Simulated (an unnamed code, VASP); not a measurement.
This is a calculation of Ta2H for VASP 6.6.1.

INCAR

```
PREC = Accurate ; ENCUT = 520
EDIFF = 1E-7 ; ISMEAR = -1
SIGMA = 0.05 ; LREAL = F
LASPH = T ; NELM = 80
ALGO = Normal ; ISIF = 2
LWAVE = F ; LCHARG = F
GGA = PE ; NBANDS = 18
```

KPOINTS

```
Automatic mesh
0
Gamma
  10 10 6
```

The input POSCAR:

```
Ta2H
1.0
    1.6972423230     -2.3394182241      0.0000000000
    1.6972423230      2.3394182241      0.0000000000
    0.0000000000      0.0000000000      4.6942565145
Ta H
2 1
Direct
    0.5000000000      0.0000000000      0.7354302300
    0.0000000000      0.5000000000      0.2645697700
    0.0000000000      0.0000000000      0.0000000000
```

Potentials or basis: VASP PAW PBE potentials, release 64 (Ta_pv, H).

Launch:

```bash
$ cat potpaw_PBE.64/Ta_pv/POTCAR potpaw_PBE.64/H/POTCAR > POTCAR
$ mpirun -np 1 vasp_std > vasp.out
```

Question: Translate it to the unnamed code. Potentials there: unnamed-code PAW.

Answer: As run (the cutoff follows the program's own potentials):

Contents of input.yaml:

```yaml
crystal:
  lattice:
    - [1.697242323, -2.3394182241, 0.0]
    - [1.697242323, 2.3394182241, 0.0]
    - [0.0, 0.0, 4.6942565145]
  atoms:
    - { symbol: Ta, position: [0.5, 0.0, 0.73543023] }
    - { symbol: Ta, position: [0.0, 0.5, 0.26456977] }
    - { symbol: H, position: [0.0, 0.0, 0.0] }
hamiltonian:
  xc: pbe
  pseudopotentials: { kind: paw }
kpoints:
  mp_grid: { grid: [10, 10, 6] }
scf:
  occupations: { method: fermi_dirac, width: 0.05 }
output:
  forces: true
  stress: true
  eigenvalues: true
```

Potentials or basis: unnamed-code PAW.

Run with:

```console
$ dft run input.yaml --threads 2 --pin off --max-ram 5120MiB --backend cpu --events-out ev --progress --plain --runs-dir out
```

Both were run:

|  | VASP | unnamed code | unnamed code less VASP |
| --- | --- | --- | --- |
| gap on the k mesh at the Fermi level (eV) | none | none | - |
| pressure (GPa) | 11.7 | 11.5 | -0.19 |
| largest component of the traceless stress (GPa) | 2.03 | 2.00 | -0.032 |
| rms of the force components (eV/Å) | 0.029 | 0.037 | +0.0077 |

Atom by atom the forces differ by 0.008 eV/Å (rms over components). A gap of «none» marks a metal or a gap that the smearing closes. The two sets of potentials don't hold the same shells in valence.

The runs have no spin-orbit coupling, so splittings on Ta are missing.

Run times:

- unnamed code: 3 s of wall time on 2 threads of an Intel Xeon at 2.7 GHz, started by `dft run input.yaml --threads 2 --pin off --max-ram 5120MiB --backend cpu --events-out ev --progress --plain --runs-dir out`.

Each run was timed once on a host shared with other jobs, which can slow it. A run may also have computed things that aren't shown. The unnamed code was a development build. These times show the scale of the cost.
